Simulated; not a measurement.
Crystal: GdCd2.

```
Gd Cd
1.0
     4.96464    0.00000    0.00000
    -2.48232    4.29950    0.00000
     0.00000    0.00000    3.48080
Gd Cd
1 2
Direct
  0.00000 0.00000 0.00000
  0.33333 0.66667 0.50000
  0.66667 0.33333 0.50000
```

The cell comes from a database or a generator and needn't be the stable form of this composition.

| Quantity | Value |
| --- | --- |
| Program | unnamed code |
| Task | single point |
| Functional | PBE |
| Potentials or basis | built-in PAW |
| Cutoff | 420 eV (not typed: the program's choice for these potentials) |
| k mesh | 6 × 6 × 8 |
| Occupations | fermi-dirac, width 0.05 eV |
| Spin | collinear spin, ferromagnetic start |
| Starting moments | [7.0, 0.0, 0.0] μB |

On this cell: pressure 1.1 GPa; largest force under 0.003 eV/Å; net moment 7.43 μB per cell; site moments Gd +7.14; Cd +0.01 μB; band gap on the k mesh none (metal or under the smearing width).

The same run follows on a disturbed copy (atoms moved at random, drawn with an rms of 0.05 Å):

```
Gd Cd
1.0
     4.96464    0.00000    0.00000
    -2.48232    4.29950    0.00000
     0.00000    0.00000    3.48080
Gd Cd
1 2
Cartesian
  -0.0208 -0.0429 0.0810
  -0.0247 2.8244 1.7322
  2.4419 1.4021 1.7492
```

**Question.** What changes?

**Answer.** The energy (extrapolated to zero smearing) moves by +3.7 meV/atom; pressure 1.2 GPa; largest force 0.249 eV/Å; net moment 7.43 μB per cell; site moments Gd +7.13; Cd +0.01 μB; band gap on the k mesh none (metal or under the smearing width).

Forces in eV/Å, atoms in the order of the input:
```
Gd  -0.044  0.024 -0.244
Cd  -0.051  0.038  0.137
Cd   0.095 -0.062  0.106
```

Stress tensor (GPa, compression positive):
```
 1.53 -0.05  0.02
-0.05  1.45 -0.01
 0.02 -0.01  0.59
```

Caveats: spin-orbit coupling is left out, which moves the levels of the heavy elements; without U or exact exchange the f levels are misplaced, which can close gaps and shift moments and volumes.

Cost: of two timed runs behind this (PBE single point; inputs of 3 atoms), the shorter took 5.7 s of wall time and the longer 38 s, on 2 threads of AMD EPYC 7B13 (Zen 3). Launch command: `dft run input.yaml --threads 2 --pin off --max-ram 5120MiB --backend cpu --events-out ev --progress --plain --runs-dir out`. The hosts were shared, so the times are rough. The program was a development build.
